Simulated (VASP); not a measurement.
In2Au:

```
CELL_PARAMETERS angstrom
0.00000 3.25100 3.25100
3.25100 0.00000 3.25100
3.25100 3.25100 0.00000
ATOMIC_POSITIONS crystal
Au 0.00000 0.00000 0.00000
In 0.75000 0.75000 0.75000
In 0.25000 0.25000 0.25000
```

| Property | Result |
| --- | --- |
| Program | VASP 6.6.1 |
| Task | relaxation of cell and atoms |
| Functional | PBE |
| Potentials or basis | VASP PAW PBE potentials, release 64 (Au, In_d) |
| Cutoff | 600 eV |
| k mesh | 7 × 7 × 7 |
| Occupations | fermi-dirac, width 0.05 eV |
| Spin | no spin polarisation |

At the start: pressure 6.0 GPa; volume 22.91 Å³/atom.

Q: Where does the relaxation end?

A: Over 3 steps the energy falls by 39.2 meV/atom and the volume is 25.13 Å³/atom (+9.7 %); space group Fm-3m (No. 225, to 0.05 Å).

The path:
| step | energy change (eV) | largest force (eV/Å) | pressure (GPa) | volume (Å³) |
| --- | --- | --- | --- | --- |
| 1 | 0.0000 | 0.0000 | 6.04 | 68.72 |
| 2 | -0.1065 | 0.0000 | -1.52 | 77.67 |
| 3 | -0.1177 | 0.0000 | 0.00 | 75.40 |

Final structure:
```
CELL_PARAMETERS angstrom
0.00000 3.35306 3.35306
3.35306 0.00000 3.35306
3.35306 3.35306 0.00000
ATOMIC_POSITIONS crystal
Au 0.00000 0.00000 0.00000
In 0.75000 0.75000 0.75000
In 0.25000 0.25000 0.25000
```

Timing: the PBE cell relaxation behind this (3 atoms in its input) needed 2.6 min of wall time on one MPI rank of Intel Xeon Platinum 8259CL (Skylake/Cascade Lake). The command was `mpirun -np 1 vasp_std > vasp.out`. The host was shared, so the time is rough.
